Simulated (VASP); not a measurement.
Wanted: the native input for a VASP 6.6.1 run.

| Item | Value |
| --- | --- |
| Task | single point |
| Functional | PBE |
| Potentials or basis | VASP PAW PBE potentials, release 64 (Hf_pv, Si) |
| Cutoff | 520 eV |
| k mesh | 4 × 4 × 4 |
| Occupations | gaussian, width 0.1 eV |
| Spin | no spin polarisation |
| Dipole correction | no |
| Further INCAR settings | ALGO = Normal; EDIFF = 1e-06; NBANDS = 33 |

The structure of Hf2Si lies in POSCAR:

```
Hf2Si
1.0
   -3.2753520000      3.2753520000      2.5828230000
    3.2753520000     -3.2753520000      2.5828230000
    3.2753520000      3.2753520000     -2.5828230000
Hf Si
4 2
Direct
    0.8435140000      0.6564860000      0.5000000000
    0.3435140000      0.8435140000      0.1870270000
    0.1564860000      0.3435140000      0.5000000000
    0.6564860000      0.1564860000      0.8129730000
    0.7500000000      0.7500000000      0.0000000000
    0.2500000000      0.2500000000      0.0000000000
```

The cell comes from a database or a generator and needn't be the stable form of this composition.

These files were run (other wordings do the same):

INCAR

```
SYSTEM = Hf2Si
  PREC = Accurate
  ENCUT = 520
  EDIFF = 1E-6
  ISMEAR = 0
  SIGMA = 0.1
  LREAL = .FALSE.
  LASPH = .TRUE.
  NELM = 100
  ALGO = Normal
  ISIF = 2
  LWAVE = .FALSE.
  LCHARG = .FALSE.
  GGA = PE
  NBANDS = 33
```

KPOINTS

```
regular mesh
0
G
  4 4 4
  0 0 0
```

Potentials or basis: VASP PAW PBE potentials, release 64 (Hf_pv, Si).

Command:

```sh
$ cat potpaw_PBE.64/Hf_pv/POTCAR potpaw_PBE.64/Si/POTCAR > POTCAR
$ mpirun -np 1 vasp_std > vasp.out
```

Results of the run:

- Pressure: 1.8 GPa
- Largest force: 0.109 eV/Å
- Band gap on the k mesh: none (metal or under the smearing width)

Caveat: the k mesh is coarse (spacing up to 0.39 Å⁻¹), so the values aren't converged.

Wall time 88 s on 1 thread of AMD EPYC 7R43 64-Core Processor (Zen 3) (shared host), peak memory 0.21 GiB.
